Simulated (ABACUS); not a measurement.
Crystal: SiO2.

```
CELL_PARAMETERS angstrom
3.97557 2.29530 2.61654
-3.97557 2.29530 2.61654
0.00000 -4.59060 2.61654
ATOMIC_POSITIONS crystal
Si 0.28433 0.50000 0.71567
Si 0.50000 0.71567 0.28433
Si 0.71567 0.28433 0.50000
O 0.33352 0.66648 0.00000
O 0.66648 0.00000 0.33352
O 0.00000 0.33352 0.66648
O 0.69051 0.50000 0.30949
O 0.50000 0.30949 0.69051
O 0.30949 0.69051 0.50000
```

The cell comes from a database or a generator and needn't be the stable form of this composition.

```yaml
Program: ABACUS 3.10.1
Task: relaxation of cell and atoms
Functional: PBE
Potentials_or_basis: SG15 ONCV 1.2 PBE
Cutoff: 1361 eV
Density_cutoff: 5442 eV
Basis: DZP LCAO (the cutoffs set its grid)
k_mesh: 4 × 4 × 4
Occupations: fermi-dirac, width 0.05 eV
Spin: no spin polarisation
```

At the start: pressure 10.1 GPa; volume 15.92 Å³/atom.

Task: Where does the relaxation end?

Result: Over 45 steps the energy falls by 38.7 meV/atom and the volume is 16.57 Å³/atom (+4.1 %); space group R32 (No. 155, to 0.05 Å).

Step by step:
| step | energy change (eV) | largest force (eV/Å) | pressure (GPa) | volume (Å³) |
| --- | --- | --- | --- | --- |
| 1 | 0.0000 | 1.3267 | 10.09 | 143.26 |
| 3 | -0.3381 | 0.0590 | -0.49 | 151.96 |
| 5 | -0.3400 | 0.1318 | 0.24 | 150.92 |
| 7 | -0.3417 | 0.1085 | 0.16 | 150.73 |
| 9 | -0.3430 | 0.0634 | -0.20 | 150.72 |
| 11 | -0.3435 | 0.0657 | -0.22 | 150.62 |
| 13 | -0.3453 | 0.0350 | -0.13 | 150.22 |
| 15 | -0.3459 | 0.0359 | 0.08 | 150.00 |
| 17 | -0.3463 | 0.0371 | 0.00 | 150.01 |
| 19 | -0.3466 | 0.0311 | -0.13 | 149.97 |
| 21 | -0.3471 | 0.0287 | -0.04 | 149.67 |
| 23 | -0.3473 | 0.0258 | -0.03 | 149.59 |
| 25 | -0.3474 | 0.0253 | -0.04 | 149.55 |
| 27 | -0.3474 | 0.0341 | -0.02 | 149.49 |
| 29 | -0.3475 | 0.0318 | -0.02 | 149.45 |
| 31 | -0.3476 | 0.0245 | -0.03 | 149.43 |
| 33 | -0.3477 | 0.0256 | -0.03 | 149.36 |
| 35 | -0.3478 | 0.0337 | -0.01 | 149.27 |
| 37 | -0.3479 | 0.0297 | -0.01 | 149.25 |
| 39 | -0.3479 | 0.0236 | -0.02 | 149.24 |
| 41 | -0.3480 | 0.0225 | -0.03 | 149.22 |
| 43 | -0.3481 | 0.0215 | -0.03 | 149.18 |
| 45 | -0.3482 | 0.0196 | -0.02 | 149.13 |

Final structure:
```cif
data_structure
_symmetry_space_group_name_H-M 'P 1'
_symmetry_Int_Tables_number 1
_cell_length_a 5.3527
_cell_length_b 5.3527
_cell_length_c 5.3527
_cell_angle_alpha 97.422
_cell_angle_beta 97.422
_cell_angle_gamma 97.422
_cell_volume 149.13
loop_
_atom_site_label
_atom_site_type_symbol
_atom_site_fract_x
_atom_site_fract_y
_atom_site_fract_z
_atom_site_occupancy
Si1 Si 0.28387 0.50000 0.71613 1
Si2 Si 0.50000 0.71613 0.28387 1
Si3 Si 0.71613 0.28387 0.50000 1
O1 O 0.32561 0.67439 0.00000 1
O2 O 0.67439 0.00000 0.32561 1
O3 O 0.00000 0.32561 0.67439 1
O4 O 0.69596 0.50000 0.30404 1
O5 O 0.50000 0.30404 0.69596 1
O6 O 0.30404 0.69596 0.50000 1
```

Caveat: the atomic orbitals were generated for these runs and aren't a published set; the basis of atomic orbitals isn't converged, which shifts pressures, moduli and gaps.

Cost: the PBE cell relaxation behind this (9 atoms in its input) needed 3.1 min (wall time) on 4 MPI ranks of Intel Xeon Platinum 8488C (Sapphire Rapids). Command: `OMP_NUM_THREADS=1 mpirun -np 4 abacus > log`. The host was shared, so the time is rough.
